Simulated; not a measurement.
One structure, 3 elements: TiO2, ZrO2, HfO2

Plane-wave DFT with scalar-relativistic PAW potentials, cutoff 420 eV, Γ-centred meshes chosen by cell and gap, Gaussian smearing with energies taken to zero width. Every cell was relaxed (cell and atoms) in a run of its own, within the symmetry of its start. Functional: PBE+D3(BJ).

All members share space group P-3m1 and the same sites; only the element on one set of sites changes (Ti, Zr, Hf). Members needn't be the stable form of their composition. Energies over the elements, where given, are against the elements' standard states in the same functional (H₂, N₂, O₂ and halogens uncorrected, Hg as a solid). The first member:

Space group P-3m1 (No. 164). a = 2.974 Å, b = 2.974 Å, c = 4.533 Å, α = 90.00°, β = 90.00°, γ = 120.00°
| atom | site | symmetry | x | y | z |
| --- | --- | --- | --- | --- | --- |
| Ti | 1a | -3m. | 0.0000 | 0.0000 | 0.0000 |
| O | 2d | 3m. | 0.3333 | 0.6667 | 0.2132 |

| compound | V (Å³/atom) | a (Å) | c (Å) | gap on mesh (eV) |
| --- | --- | --- | --- | --- |
| TiO2 | 11.57 | 2.974 | 4.533 | 2.51 |
| HfO2 | 14.13 | 3.239 | 4.665 | 4.50 |

Predict the member with Zr.

V (Å³/atom) 14.14, a (Å) 3.263, c (Å) 4.600, gap on mesh (eV) 3.99. Interpolating linearly in period between Ti and Hf would give 12.85 Å³/atom (9.1 % too small) and a gap of 3.51 eV. Over the whole series the volume has no steady trend down the group (least for Ti); the gap widens. Hf is no larger than Zr here (14.13 against 14.14 Å³/atom), as one expects from the lanthanide contraction and relativistic shrinking of 6s.

Spin-orbit coupling is left out, which matters for the bands of heavy elements. An odd mesh misses points on the zone edge, so a gap read on it can be too wide.

Timing: 3 timed runs behind this (PBE+D3(BJ) cell relaxation; inputs of 3 atoms) took 6.3 to 29 s of wall time each, on one thread of Intel Xeon Platinum 8559C (Emerald Rapids) or Intel Xeon at 2.5 GHz (Skylake/Cascade Lake), where recorded. Launch command of the longest: `dft run input.yaml --threads 1 --pin off --max-ram 2560MiB --backend cpu --events-out ev --progress --plain --runs-dir out`. Some hosts were shared, and the program was a development build.
